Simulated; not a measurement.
# Calculated quadrupolar parameters for TlF

The cell is a computed structure from the Materials Project (it need not be an observed phase), taken as it stands.

Space group Pbcm (No. 57); a = 6.1360, b = 5.5613, c = 5.0440 Å.

```
site  Wyckoff  site symmetry       x       y       z
  Tl       4d            ..m  0.2561  0.5110  0.2500
   F       4d            ..m  0.8629  0.5792  0.2500
```

One atom of each set is listed.

Computed with an electronic-structure code: DFT, PBE, plane waves and PAW, scalar-relativistic, 420 eV cutoff, Γ-centred 3×4×4 k-points, Fermi–Dirac smearing 0.02 eV.

V_zz is the principal component of the electric field gradient with the largest magnitude, η = (V_xx − V_yy)/V_zz and C_Q = eQV_zz/h.

(1) Which values are expected at the nuclei?

## Answers

(1) 

```json
{"site": "Tl", "atoms": "4", "first shell": "4 F at 2.44–2.67 Å; also 1 F at 3.24 Å", "V_xx, V_yy, V_zz (10²¹ V/m²)": "6.06, 7.40, -13.45", "η": "0.10", "C_Q (MHz)": "–"}
{"site": "F", "atoms": "4", "first shell": "4 Tl at 2.44–2.67 Å; also 1 Tl at 3.24 Å", "V_xx, V_yy, V_zz (10²¹ V/m²)": "-0.60, -1.33, 1.92", "η": "0.38", "C_Q (MHz)": "–"}
```

At Tl V_zz points towards the open side of its shell (within 10°).

Tl, F have no stable isotope with a ground-state quadrupole moment in the table, so no C_Q is given.

Spin–orbit coupling is left out, which by the program's warning shifts gradients at and beside heavy atoms such as Tl by some per cent, and by up to a factor of two.

The run behind this (8 atoms in its input) took 11 s of wall time on one thread of Arm Neoverse V2. Command: `dft run input.yaml --threads 1 --pin off --max-ram 3072MiB --backend cpu --events-out ev --progress --plain --runs-dir out`. The host was shared, and the program was a development build.
